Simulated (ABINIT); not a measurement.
# HfTe2 (P-3m1) in ABINIT: reference runs, part 2 of 2

ABINIT 10.8.3 (patched build).

### 3 Single point, PBE (atoms moved at random, drawn with an rms of 0.05 Å)

The input, run.abi:

```
# Pseudopotentials
pp_dirpath "./"
pseudos "Hf.GGA_PBE-JTH.xml, Te.GGA_PBE-JTH.xml"

# Structure
acell 7.5445428678 7.5445428679 13.2892395309
rprim
     1.0000000000     0.0000000000     0.0000000000
    -0.5000000000     0.8660254038     0.0000000000
     0.0000000000     0.0000000000     1.0000000000
ntypat 2
znucl 72 52
natom 3
typat 1 2 2
xred
     0.0005530000     0.0053640000     0.0027710000
     0.6697710000     0.3422280000     0.7454500000
     0.3234780000     0.6718020000     0.2481980000
chkprim 0
chksymtnons 0
tolsym 1.0e-6

# Plane-wave basis
ecut 19.0
pawecutdg 38.0

# k points
kptopt 1
ngkpt 8 8 4
nshiftk 1
shiftk 0.0 0.0 0.0

# Exchange and correlation
ixc 11

# Bands and occupations
nband 16
occopt 3
tsmear 0.00183747

# SCF cycle
nstep 100
tolvrs 1.0e-9

# Output
iomode 3
prtwf 0
prtden 0
prteig 0
prtebands 0
enunit 2
```

Potentials or basis: JTH PAW PBE v2.0.

Launch:

```bash
abinit run.abi > log 2>&1
```

run.abo:

```text
.Version 10.8.3 of ABINIT
 Symmetries : space group P1 (#  1); Bravais aP (primitive triclinic)
================================================================================
 Values of the parameters that define the memory need of the present run
     intxc =       0    ionmov =       0      iscf =      17    lmnmax =      18
     lnmax =       6     mgfft =      54  mpssoang =       3    mqgrid =    3688
     natom =       3  nloc_mem =       2    nspden =       1   nspinor =       1
    nsppol =       1      nsym =       1    n1xccc =       1    ntypat =       2
    occopt =       3   xclevel =       2
       mpw =        2612          nfft =       48600          nkpt =         132
 PAW method is used; the additional fine FFT grid is defined by:
   mgfftf=        75    nfftf =    151875
================================================================================
================================================================================

--------------------------------------------------------------------------------
------------- Echo of variables that govern the present computation ------------
--------------------------------------------------------------------------------
 -outvars: echo values of preprocessed input variables --------
            acell      7.5445428678E+00  7.5445428679E+00  1.3289239531E+01 Bohr
              amu      1.78490000E+02  1.27600000E+02
          chkprim           0
      chksymtnons           0
             ecut      1.90000000E+01 Hartree
           enunit           2
                       outvar_i_n : Printing only first  50 k-points.
              ixc          11
[... 240 lines left out ...]
...

--- !EnergyTermsWithPAWCore
iteration_state     : {dtset: 1, }
comment             : 'Components of total free energy, including PAW core contributions'
Total energy        : -2.86677709923949E+04
Total energy DC     : -2.86677709778209E+04
Total energy (eV)   : -7.80089789285388E+05
Total energy DC (eV): -7.80089788888810E+05
...

 Cartesian components of stress tensor (hartree/bohr^3)
  sigma(1 1)=  1.65233510E-05  sigma(3 2)= -4.62518055E-06
  sigma(2 2)=  1.33168341E-05  sigma(3 1)= -2.07692711E-05
  sigma(3 3)=  5.53997440E-07  sigma(2 1)=  8.13764914E-06

-Cartesian components of stress tensor (GPa)         [Pressure= -2.9808E-01 GPa]
- sigma(1 1)=  4.86133770E-01  sigma(3 2)= -1.36077510E-01
- sigma(2 2)=  3.91794785E-01  sigma(3 1)= -6.11053052E-01
- sigma(3 3)=  1.62991674E-02  sigma(2 1)=  2.39417903E-01

== END DATASET(S) ==============================================================
================================================================================

 -outvars: echo values of variables after computation  --------
            acell      7.5445428678E+00  7.5445428679E+00  1.3289239531E+01 Bohr
           etotal     -6.6768950882E+01
            fcart     -1.6942316848E-03  4.5778953449E-04 -9.4078510719E-03
                      -1.2817769444E-03 -7.1074914519E-04  5.6432158533E-03
                       2.9760086292E-03  2.5295961070E-04  3.7646352186E-03
            rprim      1.0000000000E+00  0.0000000000E+00  0.0000000000E+00
                      -5.0000000000E-01  8.6602540380E-01  0.0000000000E+00
                       0.0000000000E+00  0.0000000000E+00  1.0000000000E+00
           strten      1.6523350984E-05  1.3316834084E-05  5.5399743958E-07
                      -4.6251805503E-06 -2.0769271082E-05  8.1376491361E-06
           xangst     -8.4998199187E-03  1.8546137021E-02  1.9486677056E-02
                       1.9908382814E+00  1.1832601380E+00  5.2422747786E+00
                      -4.9597587076E-02  2.3227688186E+00  1.7454183587E+00
             xred      5.5300000000E-04  5.3640000000E-03  2.7710000000E-03
                       6.6977100000E-01  3.4222800000E-01  7.4545000000E-01
                       3.2347800000E-01  6.7180200000E-01  2.4819800000E-01
 Calculation completed.
```

Results:

* Free energy: -1816.8757 eV
* Pressure: -0.3 GPa
* Largest force: 0.492 eV/Å
* Band gap on the k mesh: none (metal or under the smearing width)
* Valence electrons inside the program's atomic spheres: Hf 9.33; Te 3.16, 3.19

Forces in eV/Å, atoms in the order of the input:
```
Hf  -0.087  0.024 -0.484
Te  -0.066 -0.037  0.290
Te   0.153  0.013  0.194
```
